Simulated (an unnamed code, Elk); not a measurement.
# Changing the Hamiltonian for CsCl

```yaml
crystal:
  lattice:
    - [4.12300, 0.00000, 0.00000]
    - [0.00000, 4.12300, 0.00000]
    - [0.00000, 0.00000, 4.12300]
  atoms:
    - { symbol: Cs, position: [0.00000, 0.00000, 0.00000] }
    - { symbol: Cl, position: [0.50000, 0.50000, 0.50000] }
```

Atoms are numbered in the order listed.

The cell is COD entry 9008789, as deposited and not checked against the literature; nothing was relaxed.

These are results of Elk 11.2.3 with local patches, DFT, PBE, all-electron APW+lo, Dirac cores, scalar-relativistic bands, not measurements.

The runs use a Γ-centred 6×6×6 k mesh, Fermi–Dirac smearing of 0.0136 eV, R·Kmax = 8 on the mean sphere radius, lmax = 10, no spin polarisation; local orbitals for empty d or f shells were added to the species files; the unnamed code's LAPW agrees with Elk's plain run of this crystal within 0.15 eV in the gap (where the two part, Elk's levels and gaps are left out).

Sphere radii are held at Cs 2.80, Cl 2.20 bohr in all runs.

```csv
run,gap on the k mesh (eV),sphere charge Cs1 (e),sphere charge Cl2 (e)
base (PBE),?,53.031,15.669
functional LDA,?,53.009,15.625
TB-mBJ exchange potential,6.74,53.122,?
```

(1) Fill in "sphere charge Cl2 (e)" for the row "TB-mBJ exchange potential".

(2) What belongs in the row "functional LDA", column "gap on the k mesh (eV)"?

(3) Fill in "gap on the k mesh (eV)" for the row "base (PBE)".

## Answers

(1) 15.822.

(2) 4.85.

(3) 5.29.

Wall times with 2 atoms in the input: unnamed code, 8.9 s, on one thread. Time covers all that its run computed. The unnamed code was a development build.
